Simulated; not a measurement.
## Ta$_{4}$N$_{3}$: do energies and stresses tell the same story?

Method: DFT PBE, scalar-relativistic, plane waves, PAW.

Cutoff 420 eV; k points 12×12×12 on the computed 7-atom cell (Γ-centred); Gaussian smearing, width 0.10 eV; no spin polarisation.

Relaxed cell: I4/mmm, a = 4.398 Å, b = 4.398 Å, c = 8.624 Å, α = 90.00°, β = 90.00°, γ = 90.00°, 7 atoms in the primitive cell. Whether it is the stable form of this composition wasn't checked.

Energies at zero smearing and pressures from the stress tensor, at volumes with shape and atoms relaxed:
```json
{"V (Å³/atom)": "10.486", "E − E(first) (meV/atom)": "0.00", "P (GPa)": "52.01"}
{"V (Å³/atom)": "10.844", "E − E(first) (meV/atom)": "-97.33", "P (GPa)": "35.69"}
{"V (Å³/atom)": "11.201", "E − E(first) (meV/atom)": "-161.06", "P (GPa)": "21.83"}
{"V (Å³/atom)": "11.559", "E − E(first) (meV/atom)": "-196.22", "P (GPa)": "10.03"}
{"V (Å³/atom)": "11.916", "E − E(first) (meV/atom)": "-207.06", "P (GPa)": "-0.02"}
{"V (Å³/atom)": "12.273", "E − E(first) (meV/atom)": "-197.22", "P (GPa)": "-8.56"}
{"V (Å³/atom)": "12.631", "E − E(first) (meV/atom)": "-169.77", "P (GPa)": "-15.84"}
{"V (Å³/atom)": "13.108", "E − E(first) (meV/atom)": "-110.24", "P (GPa)": "-23.87"}
```

**Question.** Check P = −dE/dV between neighbouring volumes, and get the bulk modulus from the pressures alone.

**Answer.** With 1 eV/Å³ = 160.2 GPa:
| middle V (Å³/atom) | −ΔE/ΔV (GPa) | mean P (GPa) |
| --- | --- | --- |
| 10.665 | 43.621 | 43.851 |
| 11.022 | 28.563 | 28.760 |
| 11.380 | 15.759 | 15.927 |
| 11.737 | 4.861 | 5.006 |
| 12.095 | -4.412 | -4.290 |
| 12.452 | -12.305 | -12.201 |
| 12.869 | -20.009 | -19.855 |

The two differ by 0.23 GPa at most. The mean of two end pressures misses the average over a step by about ΔV² P″/12, up to 0.22 GPa here; with that taken off 0.01 GPa remains. Around V = 11.916 Å³/atom, the two neighbours give B = −V ΔP/ΔV = 11.916 × 18.59 / 0.715 = 309.9 GPa, against B0 = 308.3 GPa from the Birch–Murnaghan fit of the energies.

Spin–orbit coupling is left out, which can shift energies with elements as heavy as these. Spin polarisation was left out, and a magnetic state may lie lower.

Cost: 9 runs of about 21 core-minutes in all, on Intel Xeon Processor @ 2.70GHz (shared hosts).